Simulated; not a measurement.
# Sensitivity of the gradients in ZrO2 to the input

Cell: a structure deposited in the COD, ions relaxed with PBE at fixed cell.

Space group Pca2_1 (No. 29); a = 5.2600, b = 5.0680, c = 5.0770 Å.

| site | Wyckoff | site symmetry | x | y | z |
| --- | --- | --- | --- | --- | --- |
| Zr | 4a | 1 | 0.9690 | 0.7329 | 0.7535 |
| O5 | 4a | 1 | 0.6315 | 0.9287 | 0.8894 |
| O9 | 4a | 1 | 0.7672 | 0.4610 | 0.0011 |

One atom of each set is listed.

Reference run. Computed with an electronic-structure code: DFT, PBE, plane waves and PAW, scalar-relativistic, 420 eV cutoff, Γ-centred 4×4×4 k-points, Fermi–Dirac smearing 0.02 eV.

Question: The input is changed as follows: `hamiltonian.hubbard`: not typed → {sites: [{species: Zr, l: d, u_eff: 4.0}], double_counting: fll}; `basis.ecutwfc`: not typed → 29.4 Ry. What happens to V_zz (10²¹ V/m²) and η?

Answer: 

```csv
site,V_zz reference,η reference,V_zz changed,η changed
Zr,4.42,0.82,4.47,0.87
O5,-2.53,0.65,-2.95,0.35
O9,2.09,0.23,1.94,0.27
```

The largest change of V_zz is on O5, from -2.53 to -2.95. In per cent, |V_zz| changes by +1 on Zr, -7 to +16 on O (all sites that start above 0.5). Where |V_zz| stays above 0.1, η moves most on O5, from 0.65 to 0.35. Its pressure is 11 GPa, against 6 GPa in the reference run. New warnings: cutoff below recommended. In the changed run the cutoff of 400 eV lies below the one recommended for these PAW files, so its values aren't converged ones.

On the reference run: At this cell the PBE pressure is 6 GPa, so with PBE the cell would grow if it were relaxed. Without spin–orbit coupling (the program notes it for Zr) the gradients can shift by some per cent, and by up to a factor of two, as the program warns.

Timing: of two timed runs behind this (inputs of 12 atoms), the shorter needed 34 s of wall time and the longer 85 s, on one thread of Arm Neoverse V1. Launch command: `dft run input.yaml --threads 1 --pin off --max-ram 3072MiB --backend cpu --events-out ev --progress --plain --runs-dir out`. The hosts were shared, and the program was a development build.
